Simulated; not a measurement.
Runs of the program on Li2S. Symmetry: Fm-3m, No. 225, cubic system. Conventional cell: a = 5.689 Å, b = 5.689 Å, c = 5.689 Å, α = 90.00°, β = 90.00°, γ = 90.00°. Around S (site symmetry m-3m) lie 8 Li at 2.46 Å. Li (site symmetry -43m) is surrounded by 4 S at 2.46 Å.

```tsv
task	potentials or basis	cell	cutoff (eV)	basis error allowed	gap on the mesh (eV)	pressure (GPa)
band structure	all-electron LAPW, scalar-relativistic	as given	152	0.002 eV/atom	3.22	-0.8
band structure	all-electron PAW datasets made for the crystal	as given	200	-	3.22	-0.8
relaxation of cell and atoms	all-electron LAPW, scalar-relativistic	relaxed	-	0.002 eV/atom	3.20	0.0
relaxation of cell and atoms	all-electron LAPW, scalar-relativistic	relaxed to 10 GPa	-	0.002 eV/atom	3.02	10.0
relaxation of cell and atoms	all-electron LAPW, scalar-relativistic	relaxed to 20 GPa	-	0.002 eV/atom	(b)	20.0
band structure	all-electron LAPW, non-relativistic	as given	152	0.002 eV/atom	3.24	(a)
relaxation of cell and atoms	all-electron LAPW, scalar-relativistic	relaxed to 5 GPa	-	0.002 eV/atom	3.11	5.0
relaxation of cell and atoms	all-electron LAPW, scalar-relativistic	relaxed to 30 GPa	-	0.002 eV/atom	2.70	30.0
```

Alike in all rows: level PBEsol; no spin polarisation; k mesh 8 × 8 × 8; smearing fermi-dirac 0.05 eV.

Fill in the values left out.

(a) -0.7; (b) 2.85.

A k mesh can miss the band edges.

The runs don't all hold the same shells in valence.

Wall times with 3 atoms in the input: PBEsol band structure (3 runs), 1.8 to 2.7 s each on 2 threads of Arm Neoverse V2; PBEsol cell relaxation (5 runs), 2.4 to 3.8 s each on 2 threads of Intel Xeon 6975P-C (Granite Rapids). Launch command: `dft run input.yaml --threads 2 --pin off --max-ram 8192MiB --backend cpu --events-out ev --progress --plain --runs-dir out`. This isn't a like-for-like benchmark. The hosts were shared, and the program was a development build.
